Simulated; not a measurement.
# VO2 (Paramontroseite): field gradients as cell or settings change, part 2 of 4

Aim: follow the field gradients at the nuclei of VO2 (Paramontroseite) through further changes. The cell is a structure deposited in the COD. Planned: denser k-mesh and wider smearing, since the run found no gap; ions relaxed at fixed cell; a check of xc_grid with symmetry; functional r2SCAN at the relaxed positions.

DFT, PBE, plane-wave PAW, default files, scalar-relativistic, as far as a step names no other.

## (3) Ions relaxed at fixed cell

input.yaml

```yaml
crystal:
  lattice:
    - [9.39, 0.0, 0.0]
    - [0.0, 2.93, 0.0]
    - [0.0, 0.0, 4.89]
  atoms:
    - { symbol: V, position: [0.143, 0.25, 0.088], spin: 1.0 }
    - { symbol: V, position: [0.857, 0.75, 0.912], spin: 1.0 }
    - { symbol: V, position: [0.357, 0.75, 0.588], spin: 1.0 }
    - { symbol: V, position: [0.643, 0.25, 0.412], spin: 1.0 }
    - { symbol: O, position: [0.765, 0.25, 0.106] }
    - { symbol: O, position: [0.235, 0.75, 0.894] }
    - { symbol: O, position: [0.735, 0.75, 0.606] }
    - { symbol: O, position: [0.265, 0.25, 0.394] }
    - { symbol: O, position: [0.987, 0.25, 0.773] }
    - { symbol: O, position: [0.013, 0.75, 0.227] }
    - { symbol: O, position: [0.513, 0.75, 0.273] }
    - { symbol: O, position: [0.487, 0.25, 0.727] }
magnetization:
  spin_polarized: true
kpoints:
  mp_grid: { grid: [4, 12, 8] }
scf:
  occupations: { method: fermi_dirac, width: 0.05 }
hamiltonian:
  xc: pbe
  pseudopotentials: { kind: paw }
output:
  forces: true
  stress: true
  populations: true
  efg:
    quadrupole_moments_barn: { V: -0.052, O: -0.02558 }
    contact_densities: true
relax:
  f_tol: 0.02
  max_steps: 60
```

Launch:

```console
$ dft run input.yaml --threads 4 --pin off --max-ram 8192MiB --backend cpu --events-out ev --progress --plain --runs-dir out
```

The log of the run:

```text
Warning: output.stress: scf.convergence.dr2_threshold = 1e-7 eV (the SCF's general default) is looser than the 1.2e-9 eV advised for a printed stress (1e-10 eV for each atom of the cell: 12). What an SCF threshold leaves in a stress goes as its square root, and in the free energy as the threshold itself, and one threshold admits the most on a small cell: of the crystals measured, under no hybrid functional and no lock of the moments, on runs that ended without the residual-converged pass, on stresses that held no estimate of that error, the worst erred by over 100 MPa in a component at 1e-7 eV an atom and by under 5 at 1e-10. Every solve of this run answers to scf.convergence.dr2_threshold, and the tensor of one is reported: a single SCF on the reported geometry and on this run's grids (its basis.xc_grid and basis.ecutrho_ratio typed), with scf.convergence.dr2_threshold at 1.2e-9 eV or tighter, prints it and tightens no other solve. Else set scf.convergence.dr2_threshold to 1.2e-9 eV or tighter. The threshold is an SCF's pass mark: one that does not reach it within its budget of iterations ends unconverged, or closes short of it on a stop that the run arms, and scf.convergence.dr2_threshold's page says what that costs each kind of run
Warning: RAYON_NUM_THREADS=4 ignored (pool sized by the plan → 4); use --threads N
Engine: dft, aarch64-unknown-linux-gnu
Pseudopotentials: kind: paw
Pseudopotential: V, paw, valence charge 13, recommended cutoff 420 eV (normal), V.paw
Pseudopotential: O, paw, valence charge 6, recommended cutoff 420 eV (normal), O.paw
Functional definition: PBE
  parameter kappa = 0.804
  parameter beta = 0.06672455060314922
  exchange = pbe_x(kappa = kappa, mu = beta*pi^2/3)
  correlation = pbe_c(beta = beta)
Crystal: 12 atoms, lattice volume = 134.537 Å³
Basis set: ecut = 420 eV, 2607 PW (Γ), exchange–correlation on 128×40×72 points (8 copies of the dense FFT grid, shifted against one another)
Bands: 64, of which v1, the nominal top of the filled ones, is band 50 counted from 1 (49 counted from 0)
Symmetry: 8 space group operations
Space group: Pnma (ITA 62), of the structure as read, at distance tolerance 5.1e-5 Å
Magnetic group: BNS 62.441 (UNI 539), of the structure as read, at distance tolerance 5.1e-5 Å
k-points: 105 of 384
Non-local potential: V, projectors of the file, l = 0: 3, l = 1: 2, l = 2: 3, l = 3: 1
Non-local potential: O, projectors of the file, l = 0: 2, l = 1: 2, l = 2: 1
PAW form: soft (Blöchl's): semilocal exchange-correlation on the pseudo side does not see the compensation charge
PAW one-centre angular grid: V, 590 points (default); XC on 64 Gauss nodes
PAW one-centre angular grid: O, 110 points (default); XC on 64 Gauss nodes
Initial density: superposition of atomic densities (chi_scale 0.1, normalization cell, long waves kept (reshape's long-wave potential 0.04 eV rms))
Starting moments: Σ|m| = 4 μB on 4 of 12 sites
Initial wavefunctions: pseudopotential atomic-orbital guess
Functional: x = pbe(κ = 0.804, μ = 0.2195149727645171), c = pbe(β = 0.06672455060314922)
SCF iter   1: F=—  HF=-16196.286198 eV  |F-HF|=—  |Δ(HF+E_count)|=         —  Δρ=3.18e-2 (↑3.18e-2 ↓2.74e-2)  dr2=4.22e0  dr2_m=2.17e-1  M=3.999 μB ∫|m|=4.484 μB  β_m=0.30  ethr=3.10e-3  ⟨swp⟩=5.8  Hψ=45410  notcnv=0
Mixer restart at iter 1: flushing history
preconditioner: auto → Kerker (q_TF=auto, 2.597 Å⁻¹)  [metal: Δε(μ)=0.004 eV  Ē_g=8.961 eV  σ=0.050 eV  W_gap=0.02  n_scr=44 (ndim 8)  ℏωp=26.4 eV  f_vac=0.007  D(μ)=7.42/eV (n_scr^D=70)]
spin=Collinear: Kerker preconditioning applied to the charge; magnetization (m = ρ↑ − ρ↓) channel mixes plain (no charge-response kernel on spin).
SCF iter   2: F=—  HF=-16196.154242 eV  |F-HF|=—  |Δ(HF+E_count)|=   1.32e-1  Δρ=2.30e-2 (↑2.30e-2 ↓1.95e-2)  dr2=2.44e0  dr2_m=1.25e-1  M=4.000 μB ∫|m|=4.578 μB  β_m=0.63  ethr=3.10e-3  ⟨swp⟩=2.0  Hψ=17514  notcnv=0  defer=365
SCF iter   3: F=—  HF=-16196.024365 eV  |F-HF|=—  |Δ(HF+E_count)|=   1.30e-1  Δρ=1.18e-2 (↑1.18e-2 ↓1.05e-2)  dr2=9.91e-1  dr2_m=1.13e-2  M=4.000 μB ∫|m|=4.882 μB  β_m=0.63  ethr=2.44e-3  ⟨swp⟩=2.0  Hψ=21227  notcnv=0  defer=365
SCF iter   4: F=—  HF=-16195.785509 eV  |F-HF|=—  |Δ(HF+E_count)|=   2.39e-1  Δρ=4.91e-3 (↑4.91e-3 ↓4.85e-3)  dr2=1.35e-1  dr2_m=2.07e-3  M=4.000 μB ∫|m|=5.066 μB  β_m=0.81  ethr=9.91e-4  ⟨swp⟩=2.5  Hψ=23007  notcnv=0  defer=397
SCF iter   5: F=—  HF=-16195.853839 eV  |F-HF|=—  |Δ(HF+E_count)|=         —  Δρ=2.58e-3 (↑2.58e-3 ↓2.22e-3)  dr2=3.05e-2  dr2_m=2.24e-4  M=4.000 μB ∫|m|=5.113 μB  β_m=0.81  ethr=1.35e-4  ⟨swp⟩=2.4  Hψ=25076  notcnv=0  defer=415
SCF iter   6: F=—  HF=-16195.870204 eV  |F-HF|=—  |Δ(HF+E_count)|=   1.64e-2  Δρ=8.90e-4 (↑8.62e-4 ↓8.90e-4)  dr2=5.87e-3  dr2_m=7.72e-5  M=4.000 μB ∫|m|=5.120 μB  β_m=0.91  ethr=3.05e-5  ⟨swp⟩=2.3  Hψ=22299  notcnv=0  defer=421
SCF iter   7: F=—  HF=-16195.874145 eV  |F-HF|=—  |Δ(HF+E_count)|=   3.94e-3  Δρ=4.03e-4 (↑3.42e-4 ↓4.03e-4)  dr2=9.92e-4  dr2_m=2.14e-5  M=4.000 μB ∫|m|=5.117 μB  β_m=0.95  ethr=5.87e-6  ⟨swp⟩=2.0  Hψ=18715  notcnv=0  defer=421
SCF iter   8: F=—  HF=-16195.874648 eV  |F-HF|=—  |Δ(HF+E_count)|=   5.03e-4  Δρ=2.37e-4 (↑2.37e-4 ↓1.26e-4)  dr2=1.58e-4  dr2_m=5.98e-6  M=4.000 μB ∫|m|=5.109 μB  β_m=0.94  ethr=9.92e-7  ⟨swp⟩=2.0  Hψ=20017  notcnv=0  defer=421
SCF iter   9: F=—  HF=-16195.874730 eV  |F-HF|=—  |Δ(HF+E_count)|=   8.23e-5  Δρ=5.10e-5 (↑5.10e-5 ↓5.04e-5)  dr2=2.70e-5  dr2_m=1.97e-7  M=4.000 μB ∫|m|=5.108 μB  β_m=0.97  ethr=1.58e-7  ⟨swp⟩=2.1  Hψ=19771  notcnv=0  defer=421
SCF iter  10: F=—  HF=-16195.874734 eV  |F-HF|=—  |Δ(HF+E_count)|=   4.08e-6  Δρ=3.72e-5 (↑3.72e-5 ↓2.91e-5)  dr2=1.19e-5  dr2_m=6.35e-8  M=4.000 μB ∫|m|=5.107 μB  β_m=0.98  ethr=2.70e-8  ⟨swp⟩=2.0  Hψ=18261  notcnv=0  defer=421
SCF iter  11: F=-16195.874732 eV  HF=-16195.874734 eV  |F-HF|=1.46e-6  |Δ(HF+E_count)|=   8.62e-7  Δρ=1.36e-5 (↑1.36e-5 ↓1.20e-5)  dr2=1.79e-6  dr2_m=6.54e-9  M=4.000 μB ∫|m|=5.107 μB  ethr=1.00e-8  ⟨swp⟩=3.0  Hψ=30487  notcnv=0
SCF 1 converged in 11 iterations: F = -16195.874732 eV  dr2 = 1.79e-6
relax step   1: F+E_penalty+E_count = -16195.87473212 eV  Δ(F+E_penalty+E_count) = +0.000e0 eV  max|allowed force component| = 2.520e0 eV/Å  Δτ_max = 0.0000 Å  (11 SCF iters, dr2 threshold 1.00e-5 eV, accepted)
[... from here on, the SCF cycles and remarks between the steps are left out ...]
relax step   2: F+E_penalty+E_count = -16196.68719122 eV  Δ(F+E_penalty+E_count) = -8.125e-1 eV  max|allowed force component| = 1.308e0 eV/Å  Δτ_max = 0.1080 Å  (9 SCF iters, dr2 threshold 1.00e-4 eV, accepted)
relax step   3: F+E_penalty+E_count = -16196.94059595 eV  Δ(F+E_penalty+E_count) = -2.534e-1 eV  max|allowed force component| = 2.782e-1 eV/Å  Δτ_max = 0.0812 Å  (8 SCF iters, dr2 threshold 1.00e-4 eV, accepted)
relax step   4: F+E_penalty+E_count = -16196.96595001 eV  Δ(F+E_penalty+E_count) = -2.535e-2 eV  max|allowed force component| = 1.991e-1 eV/Å  Δτ_max = 0.0355 Å  (8 SCF iters, dr2 threshold 4.84e-6 eV, accepted)
relax step   5: F+E_penalty+E_count = -16196.98128165 eV  Δ(F+E_penalty+E_count) = -1.533e-2 eV  max|allowed force component| = 1.131e-1 eV/Å  Δτ_max = 0.0384 Å  (8 SCF iters, dr2 threshold 2.48e-6 eV, accepted)
relax step   6: F+E_penalty+E_count = -16196.98496812 eV  Δ(F+E_penalty+E_count) = -3.686e-3 eV  max|allowed force component| = 5.970e-2 eV/Å  Δτ_max = 0.0126 Å  (6 SCF iters, dr2 threshold 4.12e-6 eV, accepted)
relax step   7: F+E_penalty+E_count = -16196.98541282 eV  Δ(F+E_penalty+E_count) = -4.447e-4 eV  max|allowed force component| = 2.060e-3 eV/Å  Δτ_max = 0.0034 Å  (5 SCF iters, dr2 threshold 9.94e-7 eV, accepted)
relax step   8: F+E_penalty+E_count = -16196.98541283 eV  Δ(F+E_penalty+E_count) = -8.493e-9 eV  max|allowed force component| = 2.054e-3 eV/Å  Δτ_max = 0.0000 Å  (2 SCF iters, accepted)
NSCF: frozen V_eff on 105 k-points
the search or the solves at the SCF's close seem to have found levels that the self-consistency loop had missed (the run counts 1). By its estimate they hold under 1e-12 electrons; where the run keeps them, the occupations were computed again with them
SCF converged after 2 iterations
Magnetization: 4.0000 μB (52.0000 up, 48.0000 down)
Absolute magnetization: 4.9350 μB (∫|ρ↑−ρ↓|, with the PAW one-centre terms)
Spin contamination: 0.0786 ħ² per cell (⟨S²⟩ above its minimum at these occupations)
Per-site moments (μB) at R_I (Å): [(0.8139341464897742, 0.7584922582868474), (0.813934146489775, 0.7584922582868479), (0.8139341464897738, 0.7584922582868472), (0.8139341464897739, 0.7584922582868474), (-0.06885991553938865, 0.7584922582868474), (-0.06885991553938867, 0.7584922582868472), (-0.0688599155393888, 0.7584922582868479), (-0.06885991553938853, 0.7584922582868474), (-0.034546456396752426, 0.7769021610387382), (-0.03454645639675247, 0.7769021610387378), (-0.034546456396752474, 0.7769021610387375), (-0.034546456396752495, 0.7769021610387378)]
Free energy (F): -16196.985413 eV
Harris-Foulkes:  -16196.985413 eV  (|F-HF|=1.26e-8)
Internal energy: -16196.927536 eV  (E = F + TS)
E sigma→0 (E₀):  -16196.956475 eV
Entropy (-TS):   -0.057877 eV (-4.823 meV/atom)
Fermi energy:    9.076248 eV
--- Per-component energies (eV) ---
  E_band       = -1082.372876
  E_kinetic    = 2733.228783
  E_local      = -8708.040174  (includes V_loc(G=0)·N_el)
  E_nonlocal   = 186.297604
  E_hartree    = 3586.254362
  E_xc         = -1108.544950
  E_vxc        = -1409.828361  (∫ρ·V_xc dr)
  E_paw        = -5703.537570  (= ΣΔE_a)
  E_vpaw       = -1056.560945  (= ΣTr[D̂ρ^β])
  E_aug_tail   = 0.020449  (compensation charges beyond the density's cutoff)
  E_ewald      = -7182.606041
  E_smearing   = -0.057877  (= −TS)
  E_closure    = -0.000000  (closes the sum)
  Σ components = -16196.985413   (vs F -16196.985413, Δ=0.00e0)
--- Forces (eV/Å), atoms counted from 1 ---
  atom   1  V     -0.00127661     0.00000000     0.00100378
  atom   2  V      0.00127661     0.00000000    -0.00100378
  atom   3  V      0.00127661     0.00000000     0.00100378
  atom   4  V     -0.00127661     0.00000000    -0.00100378
  atom   5  O     -0.00058966     0.00000000    -0.00075712
  atom   6  O      0.00058966     0.00000000     0.00075712
  atom   7  O      0.00058966     0.00000000    -0.00075712
  atom   8  O     -0.00058966     0.00000000     0.00075712
  atom   9  O     -0.00205361     0.00000000     0.00083077
  atom  10  O      0.00205361     0.00000000    -0.00083077
  atom  11  O      0.00205361     0.00000000     0.00083077
  atom  12  O     -0.00205361     0.00000000    -0.00083077
  max |Σ_I F_I| component: 2.17e-19 eV/Å
--- Stress (GPa, compression-positive) ---
       -0.917242       0.000000       0.000000
        0.000000      -7.266424       0.000000
        0.000000       0.000000      -0.951589
  P = ⅓ Tr σ = -3.0451 GPa (-30.451 kbar)
--- PAW observables at the nuclei: V_zz in 10²¹ V/m², potentials from the cell's mean, atoms counted from 1 ---
  atom   1  V  V_zz =    +2.735215   η = 0.1061   by run symmetry: allowed   C_q = -3.4391 MHz
            electrostatic potential = -2688.351825 V   contact ρ = 66008.376564 e/Å³   contact ρ_s (e/Å³): all electrons -0.630986, valence +1.212865
  atom   2  V  V_zz =    +2.735215   η = 0.1061   by run symmetry: allowed   C_q = -3.4391 MHz
            electrostatic potential = -2688.351825 V   contact ρ = 66008.376564 e/Å³   contact ρ_s (e/Å³): all electrons -0.630986, valence +1.212865
  atom   3  V  V_zz =    +2.735215   η = 0.1061   by run symmetry: allowed   C_q = -3.4391 MHz
            electrostatic potential = -2688.351825 V   contact ρ = 66008.376564 e/Å³   contact ρ_s (e/Å³): all electrons -0.630986, valence +1.212865
  atom   4  V  V_zz =    +2.735215   η = 0.1061   by run symmetry: allowed   C_q = -3.4391 MHz
            electrostatic potential = -2688.351825 V   contact ρ = 66008.376564 e/Å³   contact ρ_s (e/Å³): all electrons -0.630986, valence +1.212865
  atom   5  O  V_zz =    -2.282636   η = 0.1432   by run symmetry: allowed   C_q = +1.4119 MHz
            electrostatic potential = -622.637088 V   contact ρ = 2157.839080 e/Å³   contact ρ_s (e/Å³): all electrons -0.102530, valence -0.219806
  atom   6  O  V_zz =    -2.282636   η = 0.1432   by run symmetry: allowed   C_q = +1.4119 MHz
            electrostatic potential = -622.637088 V   contact ρ = 2157.839080 e/Å³   contact ρ_s (e/Å³): all electrons -0.102530, valence -0.219806
  atom   7  O  V_zz =    -2.282636   η = 0.1432   by run symmetry: allowed   C_q = +1.4119 MHz
            electrostatic potential = -622.637088 V   contact ρ = 2157.839080 e/Å³   contact ρ_s (e/Å³): all electrons -0.102530, valence -0.219806
  atom   8  O  V_zz =    -2.282636   η = 0.1432   by run symmetry: allowed   C_q = +1.4119 MHz
            electrostatic potential = -622.637088 V   contact ρ = 2157.839080 e/Å³   contact ρ_s (e/Å³): all electrons -0.102530, valence -0.219806
  atom   9  O  V_zz =    -1.243816   η = 0.7333   by run symmetry: allowed   C_q = +0.7693 MHz
            electrostatic potential = -622.886288 V   contact ρ = 2158.744623 e/Å³   contact ρ_s (e/Å³): all electrons -0.027792, valence -0.086582
  atom  10  O  V_zz =    -1.243816   η = 0.7333   by run symmetry: allowed   C_q = +0.7693 MHz
            electrostatic potential = -622.886288 V   contact ρ = 2158.744623 e/Å³   contact ρ_s (e/Å³): all electrons -0.027792, valence -0.086582
  atom  11  O  V_zz =    -1.243816   η = 0.7333   by run symmetry: allowed   C_q = +0.7693 MHz
            electrostatic potential = -622.886288 V   contact ρ = 2158.744623 e/Å³   contact ρ_s (e/Å³): all electrons -0.027792, valence -0.086582
  atom  12  O  V_zz =    -1.243816   η = 0.7333   by run symmetry: allowed   C_q = +0.7693 MHz
            electrostatic potential = -622.886288 V   contact ρ = 2158.744623 e/Å³   contact ρ_s (e/Å³): all electrons -0.027792, valence -0.086582
--- Band table (eV; the first three rows and the last of 210) ---
  k-point 0 ↑: bands = ["-57.0001", "-56.9957", "-56.9879", "-56.9834", "-30.9005", "-30.8677", "-30.8438", "-30.8231", "-30.8101", "-30.7734", "-30.7640", "-30.7456", "-30.7394", "-30.7286", "-30.7178", "-30.7071", "-10.8315", "-10.2200", "-10.1094", "-9.6223", "-9.2997", "-9.1250", "-9.0617", "-8.9945", "1.7918", "2.3456", "2.4079", "2.5512", "3.1557", "3.2747", "3.3377", "3.4550", "3.4892", "3.7010", "3.7942", "3.9697", "4.6411", "5.0771", "5.2323", "5.2640", "5.5178", "5.7134", "6.0216", "6.1549", "6.2080", "6.9286", "6.9453", "6.9647", "8.4437", "8.4667", "8.8701", "8.8805", "9.1693", "9.1887", "9.2776", "9.4685", "9.6977", "9.7900", "10.2281", "10.6153", "11.2074", "12.0294", "12.5281", "12.7288"]
[... 3 lines left out ...]
--- Relaxed structure (8 steps of the walk, 8 accepted, 0 SCFs on fresh bases) ---
  F+E_penalty+E_count = -16196.98541283 eV   max|allowed force component| = 2.054e-3 eV/Å
  atoms:
    - { symbol: V, position: [0.13909730748591898, 0.25, 0.07677556230121538] }
    - { symbol: V, position: [0.8609026925140811, 0.75, 0.9232244376987846] }
    - { symbol: V, position: [0.36090269251408097, 0.75, 0.5767755623012152] }
    - { symbol: V, position: [0.639097307485919, 0.25, 0.42322443769878465] }
    - { symbol: O, position: [0.7702608767535206, 0.25, 0.1440125956073004] }
    - { symbol: O, position: [0.22973912324647944, 0.75, 0.8559874043926995] }
    - { symbol: O, position: [0.7297391232464795, 0.75, 0.6440125956073003] }
    - { symbol: O, position: [0.2702608767535206, 0.25, 0.35598740439269966] }
    - { symbol: O, position: [0.9690037513027709, 0.25, 0.798731327305414] }
    - { symbol: O, position: [0.030996248697229375, 0.75, 0.20126867269458595] }
    - { symbol: O, position: [0.5309962486972295, 0.75, 0.29873132730541413] }
    - { symbol: O, position: [0.46900375130277056, 0.25, 0.7012686726945859] }
--- Löwdin populations: 12 sites ---
  site symbol       q [e]    m [muB]
     0      V     11.6426     1.1228
     1      V     11.6426     1.1228
     2      V     11.6426     1.1228
     3      V     11.6426     1.1228
     4      O      6.6538    -0.0885
     5      O      6.6538    -0.0885
     6      O      6.6538    -0.0885
     7      O      6.6538    -0.0885
     8      O      6.6185    -0.0430
     9      O      6.6185    -0.0430
    10      O      6.6185    -0.0430
    11      O      6.6185    -0.0430
  spilling = 0.003400 (of n_electrons = 100.000000)
```

It took 3.7 min on 4 threads of Arm Neoverse V1, shared host; peak memory 1.7 GiB.

Step by step:

```tsv
step	energy change (eV)	largest force component (eV/Å)
1	0.0000	2.520
2	-0.8125	1.308
3	-1.0659	0.278
4	-1.0912	0.199
5	-1.1066	0.113
6	-1.1102	0.060
7	-1.1107	0.002
8	-1.1107	0.002
```

Largest displacement: 0.211 Å (atom 12 and its like, O); mean 0.156 Å.

The run ends with no gap over 0.1 eV on the mesh, largest force 0.002 eV/Å, pressure -3.0 GPa, net moment 4.00 μB.

Beside the values of step 2 (V_zz in 10²¹ V/m²):

```tsv
site	atoms	V_zz, denser mesh	V_zz, PBE relaxed	η, denser mesh	η, PBE relaxed	m, denser mesh (μB)	m, PBE relaxed (μB)
V	1, 2, 3, …	0.96	2.74	0.29	0.11	0.84	0.81
O5	5, 6, 7, …	-2.34	-2.28	0.51	0.14	-0.07	-0.07
O9	9, 10, 11, …	-0.85	-1.24	0.44	0.73	-0.06	-0.03
```

The printed gradients, by site:

| site | atoms | first shell | V_zz (10²¹ V/m²) | η | C_Q (MHz) | m (μB) | B_c (T) |
| --- | --- | --- | --- | --- | --- | --- | --- |
| V | 1, 2, 3, 4 | 6 O at 1.84–2.10 Å | 2.74 | 0.11 | -3.44 (⁵¹V) | 0.81 | -4.9 |
| O5 | 5, 6, 7, 8 | 3 V at 1.84–2.01 Å | -2.28 | 0.14 | 1.41 (¹⁷O) | -0.07 | -0.8 |
| O9 | 9, 10, 11, 12 | 3 V at 1.88–2.10 Å | -1.24 | 0.73 | 0.769 (¹⁷O) | -0.03 | -0.2 |

Direction of the V_zz axis (Cartesian unit vector):

```tsv
site	atom	x	y	z
V	1	-0.45	0.00	0.89
O5	5	0.70	0.00	0.72
O9	9	0.55	0.00	0.84
```

The sizes of the gradients above 0.15 moved by 46 % in the median, over a factor of two at the site that moves most (small gradients counted from 0.15; V, 0.96 to 2.74).

(Part 2 of 4 ends here.)
